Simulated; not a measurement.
## A run on CsSc3F10

```yaml
crystal:
  lattice:
    - [8.12680261, 0.0, 0.0]
    - [0.0, 7.59303647, 0.0]
    - [0.0, 0.0, 6.83059454]
  atoms:
    - { symbol: Cs, position: [0.75, 0.5, 0.5005765] }
    - { symbol: Cs, position: [0.25, 0.5, 0.4994235] }
    - { symbol: Sc, position: [0.5, 0.0, 0.5] }
    - { symbol: Sc, position: [0.0, 0.0, 0.5] }
    - { symbol: Sc, position: [0.5, 0.73007733, 0.0] }
    - { symbol: Sc, position: [0.0, 0.26992267, 0.0] }
    - { symbol: Sc, position: [0.5, 0.26992267, 0.0] }
    - { symbol: Sc, position: [0.0, 0.73007733, 0.0] }
    - { symbol: F, position: [0.49868008, 0.5, 0.82808601] }
    - { symbol: F, position: [0.99868008, 0.5, 0.17191399] }
    - { symbol: F, position: [0.50131992, 0.5, 0.17191399] }
    - { symbol: F, position: [0.00131992, 0.5, 0.82808601] }
    - { symbol: F, position: [0.5, 0.0, 0.0] }
    - { symbol: F, position: [0.0, 0.0, 0.0] }
    - { symbol: F, position: [0.0067546, 0.19581575, 0.70007988] }
    - { symbol: F, position: [0.5067546, 0.80418425, 0.29992012] }
    - { symbol: F, position: [0.9932454, 0.19581575, 0.29992012] }
    - { symbol: F, position: [0.4932454, 0.80418425, 0.70007988] }
    - { symbol: F, position: [0.75, 0.27648808, 0.99234593] }
    - { symbol: F, position: [0.25, 0.72351192, 0.00765407] }
    - { symbol: F, position: [0.25, 0.27648808, 0.00765407] }
    - { symbol: F, position: [0.75, 0.72351192, 0.99234593] }
    - { symbol: F, position: [0.75, 0.0, 0.511302] }
    - { symbol: F, position: [0.25, 0.0, 0.488698] }
    - { symbol: F, position: [0.4932454, 0.19581575, 0.70007988] }
    - { symbol: F, position: [0.9932454, 0.80418425, 0.29992012] }
    - { symbol: F, position: [0.5067546, 0.19581575, 0.29992012] }
    - { symbol: F, position: [0.0067546, 0.80418425, 0.70007988] }
kpoints:
  mp_grid: { grid: [3, 3, 4] }
scf:
  occupations: { method: fermi_dirac, width: 0.02 }
  max_iter: 80
hamiltonian:
  xc: pbe
  pseudopotentials: { kind: paw }
  hubbard: { sites: [{ species: F, l: f, u_eff: 4.0 }] }
output:
  forces: true
  stress: true
  populations: true
  efg:
    quadrupole_moments_barn: { Cs: -0.00343, Sc: -0.22 }
    contact_densities: true
```

```sh
dft run input.yaml --threads 1 --pin off --max-ram 2560MiB --backend cpu --events-out ev --progress --plain --runs-dir out
```

**Question.** What happens when this input is run?

**Answer.** The program refused the input. The input holds a U on a shell that isn't there. The program says:

```
Error: inconsistent input (hamiltonian.hubbard.sites[].l, hamiltonian.hubbard.sites[].shell): the file of F doesn't list 4f, and it can't be added: PBE doesn't bind the shell 4f of the free atom, whose level lies at +1.15 eV. Type an atom or ion with it (hamiltonian.pseudopotentials.projection_atoms), take another file or name another shell
```

Against a sound input the change was `hamiltonian.hubbard`: not typed → {sites: [{species: F, l: f, u_eff: 4.0}]}; `scf.max_iter`: not typed → 80.

With the sound settings the run converges and gives V_zz (10²¹ V/m²) Cs 5.53 (η 0.69), Sc3 -1.37 (η 0.56), Sc5 -1.56 (η 0.50), F9 3.56 (η 0.03), F13 7.94 (η 0.61), F15 5.73 (η 0.31), among others; a site carries the number of its first atom in the input. Without spin–orbit coupling (the program notes it for Cs) the gradients can shift by some per cent, and by up to a factor of two, as the program warns.
